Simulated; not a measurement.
# Nb₂O₅: pressure against volume

Reference cell: an entry of the Crystallography Open Database (COD), its atoms then relaxed with PBE in this cell.

Space group C2/c (No. 15); a = 12.7300, b = 4.8800, c = 5.5600 Å, β = 105.05°.

| site | Wyckoff | site symmetry | x | y | z |
| --- | --- | --- | --- | --- | --- |
| Nb | 8f | 1 | 0.6396 | 0.2586 | 0.2479 |
| O5 | 8f | 1 | 0.3922 | 0.9437 | 0.0334 |
| O9 | 8f | 1 | 0.7943 | 0.0723 | 0.3718 |
| O13 | 4e | 2 | 0.5000 | 0.4029 | 0.2500 |

One atom of each set is listed; the run and its k-mesh use a cell of 14 atoms with edges of 6.82, 6.82, 5.56 Å.

Computed with an electronic-structure code: DFT, PBE, plane waves and PAW, scalar-relativistic, 420 eV cutoff, Γ-centred 5×5×5 k-points, Fermi–Dirac smearing 0.02 eV.

The cell is scaled uniformly, and the ions relax again at each size.

| V/V₀ | pressure (GPa) | gap on the k-mesh (eV) |
| --- | --- | --- |
| 0.94 | 14.7 | 2.92 |
| 0.96 | 11.2 | 2.89 |
| 0.98 | 8.0 | 2.81 |
| 1.00 | ? | ? |
| 1.02 | 2.5 | 2.66 |
| 1.04 | 0.1 | 2.58 |
| 1.06 | -2.2 | 2.52 |

Problem. Estimate the row at V/V₀ = 1.00, the equilibrium volume and the bulk modulus.

Solution. pressure (GPa): 5.1; gap on the k-mesh (eV): 2.73. Worked: a parabola in ln(V/V₀) through the other 6 rows gives 5.1 GPa there. It crosses zero pressure at V/V₀ = 1.040, the equilibrium volume of this functional, where the bulk modulus is B = −dP/d ln V = 120 GPa. The shape of the cell is held, so in this non-cubic crystal both values are those of uniform scaling, and B is an upper bound to the hydrostatic one. The gap falls as the cell grows, by 0.035 eV per per cent of volume.

PBE gaps are too small, by a third to a half in many semiconductors; their changes with volume are better.

Cost: 7 timed runs behind this (inputs of 14 atoms) took 19 to 30 s of wall time each (median 21 s), on 4 threads of Intel Xeon Platinum 8488C (Sapphire Rapids). Launch command: `dft run input.yaml --threads 4 --pin off --max-ram 8192MiB --backend cpu --events-out ev --progress --plain --runs-dir out`. The hosts were shared, so the times are rough. The program was a development build.
